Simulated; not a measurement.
**YN under changes of volume**

One of the cells (18.567 Å³/atom); the others are scaled copies at fixed shape and fractional positions:

```
Y N
1.0
     0.00000    2.64799    2.64799
     2.64799    0.00000    2.64799
     2.64799    2.64799    0.00000
Y N
1 1
Direct
  0.00000 0.00000 0.00000
  0.25000 0.25000 0.25000
```

The cell comes from a database or a generator and needn't be the stable form of this composition.

```yaml
Program: an electronic-structure code
Functional: PBE0
Potentials_or_basis: built-in PAW
Cutoff: "420 eV (not typed: the program's choice for these potentials)"
k_mesh: 6 × 6 × 6
Occupations: fermi-dirac, width 0.05 eV
Spin: no spin polarisation
```

```tsv
volume (Å³/atom)	energy over the lowest point (meV/atom)	pressure (GPa)	gap on the mesh (eV)
17.453	10.14	4.9	3.88
17.825	2.04	2.1	3.82
18.196	0.00	-0.4	3.76
18.567	3.71	-2.7	3.70
18.939	12.48	-4.8	3.64
19.310	25.92	-6.7	3.59
19.681	?	?	?
```

**Question.** What does the run at 19.681 Å³/atom give?

**Answer.** Energy over the lowest point 43.50 meV/atom; pressure -8.4 GPa; gap on the mesh 3.53 eV.

Worked out: A Birch-Murnaghan fit of order 3 (a polynomial in V^(-2/3)) to the other rows has its minimum at 18.13 Å³/atom with B0 = V·E''(V) = 120 GPa and B' = 3.5. It gives 43.63 meV/atom at 19.681 Å³/atom, against the run's 43.50, and -dE/dV = -8.5 GPa, against -8.4. A straight line through the other rows of the gap, of slope -2.9 eV per unit of ln V, extrapolates to 3.53 eV, against the run's 3.53.

Energies are extrapolated to zero smearing.

Caveats: the PAW data sets come from PBE, with cores solved anew for the run's functional, which leaves a small shift of forces and pressure; the thresholds are loose for stress.

A mesh can miss the band edges. Spin-orbit coupling on Y is left out.

Cost: 7 timed runs behind this (PBE0 single point; inputs of 2 atoms) took 9.7 to 15 s of wall time each (median 11 s), on one NVIDIA H100 GPU, with 2 threads of AMD EPYC 7R13 (Zen 3). The hosts were shared, so the times are rough. The program was a development build.
